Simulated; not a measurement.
**Cu on a Zn site in ZnS**

All numbers are calculated (PBEsol, collinear spin where a state has unpaired electrons to hold, no spin-orbit coupling; PAW set soft_2, 420 eV, k-mesh 2×2×2 shifted by half a step), not measured.

The relaxed host crystal (Kohn–Sham gap 2.09 eV over the whole zone):

```xyz
2
Lattice="0.0000 2.6781 2.6781 2.6781 0.0000 2.6781 2.6781 2.6781 0.0000" Properties=species:S:1:pos:R:3 pbc="T T T"
Zn    0.0000    0.0000    0.0000
S     1.3390    1.3390    1.3390
```

Supercell of 32 atoms, rows of the matrix [[1,1,-3],[1,1,1],[1,-3,1]] times the cell vectors; Cu on a Zn site at (0.000, 0.000, 0.000) in fractions of the cell above. Atoms are relaxed at the host's cell; charged cells sit in a uniform background.

The defect was relaxed in the charges 0, -1. Distances from the Cu atom (Å), by shell of the perfect crystal:

| shell | perfect crystal | state A | state B |
| --- | --- | --- | --- |
| 4 S | 2.32 | 2.28 | 2.27 |

| state | moment of the cell (μB) | moment on Cu (μB) | gap of the cell on the mesh (eV) | carriers |
| --- | --- | --- | --- | --- |
| A | 0.00 | 0.00 | 2.80 | none in the bands |
| B | 1.00 | 0.31 | 0.00 | in a band of the host or near its edge |

On this mesh the host's own supercell has a gap of 3.74 eV.

Task: Which state has which charge?

Result: A has charge -1; B has charge 0.

At charge 0 a carrier lies in a band of the host or at its edge (levels aligned by the semicore states), so it isn't shown to be bound to the defect (semilocal functionals spread carriers too far and can miss a bound one), and no level is taken from that state.

Task: Which charge does the defect take as the Fermi level crosses the gap?

Result: No transition between neighbouring charges can be given. Lowest charge for a Fermi level at mid gap: -1, at the conduction band bottom: -1 (among the charges 0, -1). With the Fermi level at the valence band top the state -1 costs 2.37 eV, and 1.33 eV with the Fermi level at mid gap, which lies 1.04 eV above the valence band top; atoms are taken from and to the elements' standard states.

No formation energy is given for the neutral state, since the neutral cell holds a carrier in a band.

Relaxed cell at charge -1:

```
ZnS Cu_Zn charge -1
1.0
    -5.3561   -5.3561    5.3561
     5.3561    5.3561    5.3561
    -5.3561    5.3561   -5.3561
Cu Zn S
1 15 16
Direct
  0.0000 0.0000 0.0000
  0.2506 0.0000 0.7547
  0.0000 0.2506 0.7547
  0.5000 0.0000 0.5000
  0.2453 0.2453 0.4959
  0.0000 0.5000 0.5000
  0.7547 0.0000 0.2506
  0.4959 0.2453 0.2453
  0.2453 0.4959 0.2453
  0.0000 0.7547 0.2506
  0.7547 0.2506 0.0000
  0.5000 0.5000 0.0000
  0.2506 0.7547 0.0000
  0.7494 0.5041 0.7494
  0.5041 0.7494 0.7494
  0.7494 0.7494 0.5041
  0.0000 0.2454 0.0000
  0.2497 0.2497 0.7501
  0.0000 0.5004 0.7503
  0.4996 0.2499 0.4996
  0.2499 0.4996 0.4996
  0.0000 0.7503 0.5004
  0.7501 0.2497 0.2497
  0.4996 0.4996 0.2499
  0.2497 0.7501 0.2497
  0.0000 0.0000 0.2454
  0.7503 0.5004 0.0000
  0.5004 0.7503 0.0000
  0.2454 0.0000 0.0000
  0.7546 0.7546 0.7546
  0.5004 0.0000 0.7503
  0.7503 0.0000 0.5004
```

Caveats: semilocal functionals make gaps too small, which shifts levels too; small supercell, so energies and levels can be off by tenths of an eV; the atoms kept the symmetry of the start, so a distorted state could lie lower; the program doubts the potential alignment, as is usual in cells this small.

Time and hardware: 6 of the runs behind this took 0.93 to 55 s of wall time each (median 6.6 s), on 8 threads of Arm Neoverse V1. Among them: PBEsol cell relaxation (2 atoms), 1.7 s; PBEsol phonon run, 5.8 s; PBEsol single point (32 atoms), 7.5 s; PBEsol relaxation (2 runs, 32 atoms), 26 to 55 s each. Launch command: `dft run input.yaml --threads 8 --pin off --max-ram 16384MiB --backend cpu --events-out ev --progress --plain --runs-dir out`. This isn't a like-for-like benchmark. The machines were shared with other jobs. The program was a development build.
